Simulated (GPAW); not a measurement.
# TiW (Cmmm) in GPAW: a series of runs

One crystal, TiW, is run at these levels: PBEsol, PBEsol+D3, PBEsol+D3(BJ), PBEsol+D3(BJ)+ATM, PBEsol+D4; tasks: relaxation of cell and atoms.

Program: GPAW 26.7.0. These are calculated values, not measurements. Logs are shortened: lines on timing, memory, paths and dates and some standing lists are left out, and cuts for length are marked. The log counts tension as positive stress, the text compression.

### Step 1. The structure

Symmetry: Cmmm, No. 65, orthorhombic system. Conventional cell: a = 3.187 Å, b = 4.509 Å, c = 4.468 Å, α = 90.00°, β = 90.00°, γ = 90.00°. W (site symmetry mmm) has 4 Ti at 2.74 Å and 4 W at 2.76 Å as nearest neighbours. Ti (site symmetry mmm) has 4 W at 2.74 Å and 4 Ti at 2.76 Å as nearest neighbours.

The cell comes from a database or a generator and needn't be the stable form of this composition.

### Step 2. Relaxation of cell and atoms, PBEsol

File run.py:

```python
from ase import Atoms
from ase.filters import FrechetCellFilter
from ase.io import write
from ase.optimize import BFGS
from gpaw import GPAW, PW, setup_paths

setup_paths.insert(0, '.')

atoms = Atoms(['W', 'Ti'],
              cell=[[1.59372522, -2.2546343387, 0.0],
                    [1.59372522, 2.2546343387, 0.0],
                    [0.0, 0.0, 4.4681168022]],
              scaled_positions=[[0.5, 0.5, 0.5],
                                [0.0, 0.0, 0.0]],
              pbc=True)

calc = GPAW(mode=PW(600),
            xc='PBEsol',
            kpts={'size': (7, 7, 5), 'gamma': True},
            occupations={'name': 'fermi-dirac', 'width': 0.05},
            nbands=26,
            convergence={'density': 1e-05, 'forces': 0.0001},
            maxiter=150,
            txt='gpaw.txt')
atoms.calc = calc
opt = BFGS(FrechetCellFilter(atoms), trajectory='relax.traj', logfile='-')
done = opt.run(fmax=0.02, steps=60)
calc.write('gs.gpw')
write('result.traj', atoms)
print('Converged:', done)
print('Cell:', atoms.cell.cellpar().round(4))
print('Volume:', round(atoms.get_volume(), 4))
print(atoms.get_scaled_positions().round(5))
```

Potentials or basis: PAW data sets generated in the run's folder for this functional, pw.

Run with:

```bash
$ gpaw-setup -f PBEsol Ti W
$ OMP_NUM_THREADS=1 python run.py
```

gpaw.txt:

```text
__  _  _
 | _ |_)|_||  |
 |__||  | ||/\| - 26.7.0

Input parameters:
  mode=PW(ecut=600.0),
  convergence={'density': 1e-05, 'forces': 0.0001},
  kpts=MonkhorstPack(size=(7, 7, 5), gamma=True),
  maxiter=150,
  nbands=26,
  occupations=Occupations(name='fermi-dirac', width=0.05),
  xc=XC(name='PBEsol')

Diagonalizing LCAO Hamiltonian
Converting LCAO to pw mode

           W

       Ti

Atoms  # Å, Bohr magnetons
|   | symbol |        x |        y |        z |    initial magnetic moments |
|---|--------|----------|----------|----------|-----------------------------|
| 0 |      W | 1.593725 | 0.000000 | 2.234058 | ( 0.0000,  0.0000,  0.0000) |
| 1 |     Ti | 0.000000 | 0.000000 | 0.000000 | ( 0.0000,  0.0000,  0.0000) |

Unit cell  # Å
| periodic |        x |         y |        z |  lengths |     angles |
|----------|----------|-----------|----------|----------|------------|
|      yes | 1.593725 | -2.254634 | 0.000000 | 2.761039 |  90.000000 |
|      yes | 1.593725 |  2.254634 | 0.000000 | 2.761039 |  90.000000 |
|      yes | 0.000000 |  0.000000 | 4.468117 | 4.468117 | 109.489588 |

Number of symmetries: 8
Symmetry operations  # r_c * U_cc + t_c -> r_c
|   | kind |            matrix            |
|---|------|------------------------------|
| 0 |  E   |  1, 0, 0,  0, 1, 0,  0, 0, 1 |
| 1 |  σ   |  1, 0, 0,  0, 1, 0,  0, 0,-1 |
| 2 |  σ   |  0, 1, 0,  1, 0, 0,  0, 0, 1 |
| 3 |  C2  |  0, 1, 0,  1, 0, 0,  0, 0,-1 |
| 4 |  σ   |  0,-1, 0, -1, 0, 0,  0, 0, 1 |
| 5 |  C2  |  0,-1, 0, -1, 0, 0,  0, 0,-1 |
| 6 |  C2  | -1, 0, 0,  0,-1, 0,  0, 0, 1 |
| 7 |  i   | -1, 0, 0,  0,-1, 0,  0, 0,-1 |

BZ-sampling:
  Number of BZ points: 245
  Number of IBZ points: 48
[... 171 lines left out ...]
|          3 |       -26.025 |     2.000 |
|          4 |       -25.850 |     2.000 |
|          5 |       -21.114 |     2.000 |
|          6 |       -20.957 |     2.000 |
|          7 |       -20.862 |     2.000 |
|          8 |         3.608 |     2.000 |
[... 8 lines left out ...]
|         17 |        14.237 |     0.000 |
|         18 |        14.802 |     0.000 |
|        ... |               |           |
|         25 |        34.027 |     0.000 |

No gap
No difference between direct/indirect transitions

Stress tensor  # eV/Ang^3
|        x |        y |        z |
|----------|----------|----------|
| 0.036460 | 0.000000 | 0.000000 |
| 0.000000 | 0.033643 | 0.000000 |
| 0.000000 | 0.000000 | 0.028510 |

Forces  # eV/Ang
|       x |       y |       z |
|---------|---------|---------|
| 0.00000 | 0.00000 | 0.00000 |  # W    0
| 0.00000 | 0.00000 | 0.00000 |  # Ti   1

Interpolating wave functions to new cell

           W

       Ti

Atoms  # Å, Bohr magnetons
|   | symbol |        x |        y |        z |    initial magnetic moments |
|---|--------|----------|----------|----------|-----------------------------|
| 0 |      W | 1.587075 | 0.000000 | 2.226766 | ( 0.0000,  0.0000,  0.0000) |
| 1 |     Ti | 0.000000 | 0.000000 | 0.000000 | ( 0.0000,  0.0000,  0.0000) |

Unit cell  # Å
| periodic |        x |         y |        z |  lengths |     angles |
|----------|----------|-----------|----------|----------|------------|
|      yes | 1.587075 | -2.245952 | 0.000000 | 2.750111 |  90.000000 |
|      yes | 1.587075 |  2.245952 | 0.000000 | 2.750111 |  90.000000 |
|      yes | 0.000000 |  0.000000 | 4.453532 | 4.453532 | 109.507032 |

Number of symmetries: 8
Symmetry operations  # r_c * U_cc + t_c -> r_c
|   | kind |            matrix            |
|---|------|------------------------------|
| 0 |  E   |  1, 0, 0,  0, 1, 0,  0, 0, 1 |
| 1 |  σ   |  1, 0, 0,  0, 1, 0,  0, 0,-1 |
| 2 |  σ   |  0, 1, 0,  1, 0, 0,  0, 0, 1 |
| 3 |  C2  |  0, 1, 0,  1, 0, 0,  0, 0,-1 |
| 4 |  σ   |  0,-1, 0, -1, 0, 0,  0, 0, 1 |
| 5 |  C2  |  0,-1, 0, -1, 0, 0,  0, 0,-1 |
| 6 |  C2  | -1, 0, 0,  0,-1, 0,  0, 0, 1 |
| 7 |  i   | -1, 0, 0,  0,-1, 0,  0, 0,-1 |

BZ-sampling:
  Number of BZ points: 245
  Number of IBZ points: 48
[... 169 lines left out ...]
|          3 |       -25.835 |     2.000 |
|          4 |       -25.654 |     2.000 |
|          5 |       -20.926 |     2.000 |
|          6 |       -20.759 |     2.000 |
|          7 |       -20.658 |     2.000 |
|          8 |         3.727 |     2.000 |
[... 8 lines left out ...]
|         17 |        14.430 |     0.000 |
|         18 |        15.014 |     0.000 |
|        ... |               |           |
|         25 |        34.386 |     0.000 |

No gap
No difference between direct/indirect transitions

Stress tensor  # eV/Ang^3
|        x |        y |        z |
|----------|----------|----------|
| 0.022957 | 0.000000 | 0.000000 |
| 0.000000 | 0.018852 | 0.000000 |
| 0.000000 | 0.000000 | 0.015655 |

Forces  # eV/Ang
|       x |       y |       z |
|---------|---------|---------|
| 0.00000 | 0.00000 | 0.00000 |  # W    0
| 0.00000 | 0.00000 | 0.00000 |  # Ti   1

Interpolating wave functions to new cell

           W

       Ti

Atoms  # Å, Bohr magnetons
|   | symbol |         x |         y |        z |    initial magnetic moments |
|---|--------|-----------|-----------|----------|-----------------------------|
| 0 |      W |  1.577241 | -0.000000 | 2.217340 | ( 0.0000,  0.0000,  0.0000) |
| 1 |     Ti | -0.000000 |  0.000000 | 0.000000 | ( 0.0000,  0.0000,  0.0000) |

Unit cell  # Å
| periodic |         x |         y |        z |  lengths |     angles |
|----------|-----------|-----------|----------|----------|------------|
|      yes |  1.577241 | -2.234510 | 0.000000 | 2.735092 |  90.000000 |
|      yes |  1.577241 |  2.234510 | 0.000000 | 2.735092 |  90.000000 |
|      yes | -0.000000 | -0.000000 | 4.434681 | 4.434681 | 109.566869 |

Number of symmetries: 8
Symmetry operations  # r_c * U_cc + t_c -> r_c
|   | kind |            matrix            |
|---|------|------------------------------|
| 0 |  E   |  1, 0, 0,  0, 1, 0,  0, 0, 1 |
| 1 |  σ   |  1, 0, 0,  0, 1, 0,  0, 0,-1 |
| 2 |  σ   |  0, 1, 0,  1, 0, 0,  0, 0, 1 |
| 3 |  C2  |  0, 1, 0,  1, 0, 0,  0, 0,-1 |
| 4 |  σ   |  0,-1, 0, -1, 0, 0,  0, 0, 1 |
| 5 |  C2  |  0,-1, 0, -1, 0, 0,  0, 0,-1 |
| 6 |  C2  | -1, 0, 0,  0,-1, 0,  0, 0, 1 |
| 7 |  i   | -1, 0, 0,  0,-1, 0,  0, 0,-1 |

BZ-sampling:
  Number of BZ points: 245
  Number of IBZ points: 48
[... 169 lines left out ...]
|          3 |       -25.572 |     2.000 |
|          4 |       -25.381 |     2.000 |
|          5 |       -20.663 |     2.000 |
|          6 |       -20.482 |     2.000 |
|          7 |       -20.375 |     2.000 |
|          8 |         3.893 |     2.000 |
[... 8 lines left out ...]
|         17 |        14.691 |     0.000 |
|         18 |        15.307 |     0.000 |
|        ... |               |           |
|         25 |        34.890 |     0.000 |

No gap
No difference between direct/indirect transitions

Stress tensor  # eV/Ang^3
|        x |         y |         z |
|----------|-----------|-----------|
| 0.003237 |  0.000000 |  0.000000 |
| 0.000000 | -0.002647 |  0.000000 |
| 0.000000 |  0.000000 | -0.002599 |

Forces  # eV/Ang
|       x |       y |       z |
|---------|---------|---------|
| 0.00000 | 0.00000 | 0.00000 |  # W    0
| 0.00000 | 0.00000 | 0.00000 |  # Ti   1

Interpolating wave functions to new cell

           W

       Ti

Atoms  # Å, Bohr magnetons
|   | symbol |         x |         y |        z |    initial magnetic moments |
|---|--------|-----------|-----------|----------|-----------------------------|
| 0 |      W |  1.576681 | -0.000000 | 2.217970 | ( 0.0000,  0.0000,  0.0000) |
| 1 |     Ti | -0.000000 |  0.000000 | 0.000000 | ( 0.0000,  0.0000,  0.0000) |

Unit cell  # Å
| periodic |         x |         y |        z |  lengths |     angles |
|----------|-----------|-----------|----------|----------|------------|
|      yes |  1.576681 | -2.235157 | 0.000000 | 2.735297 |  90.000000 |
|      yes |  1.576681 |  2.235157 | 0.000000 | 2.735297 |  90.000000 |
|      yes | -0.000000 | -0.000000 | 4.435940 | 4.435940 | 109.601656 |

Number of symmetries: 8
Symmetry operations  # r_c * U_cc + t_c -> r_c
|   | kind |            matrix            |
|---|------|------------------------------|
| 0 |  E   |  1, 0, 0,  0, 1, 0,  0, 0, 1 |
| 1 |  σ   |  1, 0, 0,  0, 1, 0,  0, 0,-1 |
| 2 |  σ   |  0, 1, 0,  1, 0, 0,  0, 0, 1 |
| 3 |  C2  |  0, 1, 0,  1, 0, 0,  0, 0,-1 |
| 4 |  σ   |  0,-1, 0, -1, 0, 0,  0, 0, 1 |
| 5 |  C2  |  0,-1, 0, -1, 0, 0,  0, 0,-1 |
| 6 |  C2  | -1, 0, 0,  0,-1, 0,  0, 0, 1 |
| 7 |  i   | -1, 0, 0,  0,-1, 0,  0, 0,-1 |

BZ-sampling:
  Number of BZ points: 245
  Number of IBZ points: 48
[... 166 lines left out ...]
|          3 |       -25.575 |     2.000 |
|          4 |       -25.385 |     2.000 |
|          5 |       -20.666 |     2.000 |
|          6 |       -20.486 |     2.000 |
|          7 |       -20.378 |     2.000 |
|          8 |         3.891 |     2.000 |
[... 8 lines left out ...]
|         17 |        14.683 |     0.000 |
|         18 |        15.301 |     0.000 |
|        ... |               |           |
|         25 |        34.889 |     0.000 |

No gap
No difference between direct/indirect transitions

Stress tensor  # eV/Ang^3
|        x |         y |         z |
|----------|-----------|-----------|
| 0.003227 |  0.000000 |  0.000000 |
| 0.000000 | -0.002145 |  0.000000 |
| 0.000000 |  0.000000 | -0.002117 |

Forces  # eV/Ang
|        x |       y |       z |
|----------|---------|---------|
|  0.00000 | 0.00000 | 0.00000 |  # W    0
| -0.00000 | 0.00000 | 0.00000 |  # Ti   1

Interpolating wave functions to new cell

           W

       Ti

Atoms  # Å, Bohr magnetons
|   | symbol |         x |         y |        z |    initial magnetic moments |
|---|--------|-----------|-----------|----------|-----------------------------|
| 0 |      W |  1.569733 | -0.000000 | 2.223253 | ( 0.0000,  0.0000,  0.0000) |
| 1 |     Ti | -0.000000 |  0.000000 | 0.000000 | ( 0.0000,  0.0000,  0.0000) |

Unit cell  # Å
| periodic |         x |         y |         z |  lengths |     angles |
|----------|-----------|-----------|-----------|----------|------------|
|      yes |  1.569733 | -2.240431 | -0.000000 | 2.735615 |  90.000000 |
|      yes |  1.569733 |  2.240431 |  0.000000 | 2.735615 |  90.000000 |
|      yes | -0.000000 |  0.000000 |  4.446507 | 4.446507 | 109.966838 |

Number of symmetries: 8
Symmetry operations  # r_c * U_cc + t_c -> r_c
|   | kind |            matrix            |
|---|------|------------------------------|
| 0 |  E   |  1, 0, 0,  0, 1, 0,  0, 0, 1 |
| 1 |  σ   |  1, 0, 0,  0, 1, 0,  0, 0,-1 |
| 2 |  σ   |  0, 1, 0,  1, 0, 0,  0, 0, 1 |
| 3 |  C2  |  0, 1, 0,  1, 0, 0,  0, 0,-1 |
| 4 |  σ   |  0,-1, 0, -1, 0, 0,  0, 0, 1 |
| 5 |  C2  |  0,-1, 0, -1, 0, 0,  0, 0,-1 |
| 6 |  C2  | -1, 0, 0,  0,-1, 0,  0, 0, 1 |
| 7 |  i   | -1, 0, 0,  0,-1, 0,  0, 0,-1 |

BZ-sampling:
  Number of BZ points: 245
  Number of IBZ points: 48
[... 167 lines left out ...]
|          3 |       -25.576 |     2.000 |
|          4 |       -25.386 |     2.000 |
|          5 |       -20.666 |     2.000 |
|          6 |       -20.486 |     2.000 |
|          7 |       -20.378 |     2.000 |
|          8 |         3.885 |     2.000 |
[... 8 lines left out ...]
|         17 |        14.704 |     0.000 |
|         18 |        15.273 |     0.000 |
|        ... |               |           |
|         25 |        29.580 |     0.000 |

No gap
No difference between direct/indirect transitions

Stress tensor  # eV/Ang^3
|        x |         y |        z |
|----------|-----------|----------|
| 0.001093 |  0.000000 | 0.000000 |
| 0.000000 | -0.000207 | 0.000000 |
| 0.000000 |  0.000000 | 0.000384 |

Forces  # eV/Ang
|       x |       y |       z |
|---------|---------|---------|
| 0.00000 | 0.00000 | 0.00000 |  # W    0
| 0.00000 | 0.00000 | 0.00000 |  # Ti   1

# Writing to gs.gpw (mode='')
```

Wall time 88 s (1 thread of Arm Neoverse V2, shared host); peak memory 0.25 GiB.

What came out:

| Item | Value |
| --- | --- |
| Free energy | -19.6401 eV |
| Relaxed volume | 15.64 Å³/atom |
| Relaxed cell | a = 2.736 Å, b = 2.736 Å, c = 4.447 Å, α = 90.00°, β = 90.00°, γ = 109.97° |
| Space group after relaxing (to 0.05 Å) | Cmmm (No. 65) |
| Energy gained by relaxing | 6.0 meV/atom |
| Ionic steps | 5 |
| Pressure after relaxing | -0.1 GPa |
| Band gap on the k mesh | none (metal or under the smearing width) |

Stress tensor (GPa, compression positive):
```
-0.18  0.00  0.00
 0.00  0.03  0.00
 0.00  0.00 -0.06
```

Step by step:
```
step  energy change (eV)  largest force (eV/Å)  pressure (GPa)  volume (Å³)
   1              0.0000                0.0000           -5.27        32.11
   2             -0.0086                0.0000           -3.07        31.75
   3             -0.0120                0.0000            0.11        31.26
   4             -0.0120                0.0000            0.06        31.27
   5             -0.0121                0.0000           -0.07        31.28
```

Final structure:
```yaml
crystal:
  lattice:
    - [1.56973, -2.24043, 0.00000]
    - [1.56973, 2.24043, 0.00000]
    - [0.00000, 0.00000, 4.44651]
  atoms:
    - { symbol: W, position: [0.50000, 0.50000, 0.50000] }
    - { symbol: Ti, position: [0.00000, 0.00000, 0.00000] }
```

Levels at points of the mesh, in eV from the Fermi level:
```
           k point  band 11  band 12  band 13  band 14  band 15  band 16
(0.00, 0.00, 0.00)    -2.01     0.41     0.44     0.73     1.57     2.96
```

Caveat: the real-space grid changes only in steps as the cell moves.

### Step 3. Relaxation of cell and atoms, PBEsol+D3

Edit run.py of step 2 so:

```diff
@@ -1,2 +1,3 @@
 from ase import Atoms
+from ase.calculators.mixing import SumCalculator
 from ase.filters import FrechetCellFilter
@@ -4,2 +5,3 @@
 from ase.optimize import BFGS
+from dftd3.ase import DFTD3
 from gpaw import GPAW, PW, setup_paths
@@ -24,3 +26,3 @@
             txt='gpaw.txt')
-atoms.calc = calc
+atoms.calc = SumCalculator([calc, DFTD3(method='pbesol', damping='d3zero')])
 opt = BFGS(FrechetCellFilter(atoms), trajectory='relax.traj', logfile='-')
```

Potentials or basis: PAW data sets generated in the run's folder for this functional, pw.

Run with:

```bash
$ gpaw-setup -f PBEsol Ti W
$ OMP_NUM_THREADS=1 python run.py
```

Wall time 2.1 min (1 thread of Arm Neoverse V2, shared host); peak memory 0.29 GiB.

Results (log left out):

```
Free energy                            : -20.5102 eV
Relaxed volume                         : 15.20 Å³/atom
Relaxed cell                           : a = 2.718 Å, b = 2.718 Å, c = 4.391 Å, α = 90.00°, β = 90.00°, γ = 110.40°
Space group after relaxing (to 0.05 Å) : Cmmm (No. 65)
Energy gained by relaxing              : 27.4 meV/atom
Ionic steps                            : 8
Pressure after relaxing                : 0.0 GPa
Band gap on the k mesh                 : none (metal or under the smearing width)
Dispersion energy per atom             : -0.444 eV
```

Stress tensor (GPa, compression positive):
```
-0.07  0.00  0.00
 0.00 -0.06  0.00
 0.00  0.00  0.08
```

The path:
| step | energy change (eV) | largest force (eV/Å) | pressure (GPa) | volume (Å³) |
| --- | --- | --- | --- | --- |
| 1 | 0.0000 | 0.0000 | -10.73 | 32.11 |
| 2 | -0.0374 | 0.0000 | -6.39 | 31.38 |
| 3 | -0.0541 | 0.0000 | 0.32 | 30.39 |
| 4 | -0.0543 | 0.0000 | 0.01 | 30.43 |
| 5 | -0.0546 | 0.0000 | -0.33 | 30.46 |
| 6 | -0.0548 | 0.0000 | -0.37 | 30.46 |
| 7 | -0.0548 | 0.0000 | -0.16 | 30.42 |
| 8 | -0.0548 | 0.0000 | -0.02 | 30.40 |

Final structure:
```xyz
2
Lattice="1.5510 -2.2316 0.0000 1.5510 2.2316 0.0000 0.0000 0.0000 4.3908" Properties=species:S:1:pos:R:3 pbc="T T T"
W     1.5510    0.0000    2.1954
Ti    0.0000    0.0000    0.0000
```

Levels at points of the mesh, in eV from the Fermi level:
| k point | band 10 | band 11 | band 12 | band 13 | band 14 | band 15 | band 16 | band 17 |
| --- | --- | --- | --- | --- | --- | --- | --- | --- |
| (0.00, 0.00, 0.00) | -4.25 | -2.04 | 0.35 | 0.39 | 0.80 | 1.74 | 2.99 | 3.12 |

Caveat: the real-space grid changes only in steps as the cell moves; pairwise dispersion overbinds metals, which lowers pressure and volume. Spin-orbit coupling is left out, which matters for the levels of W.

(Continued in part 2 of 2.)
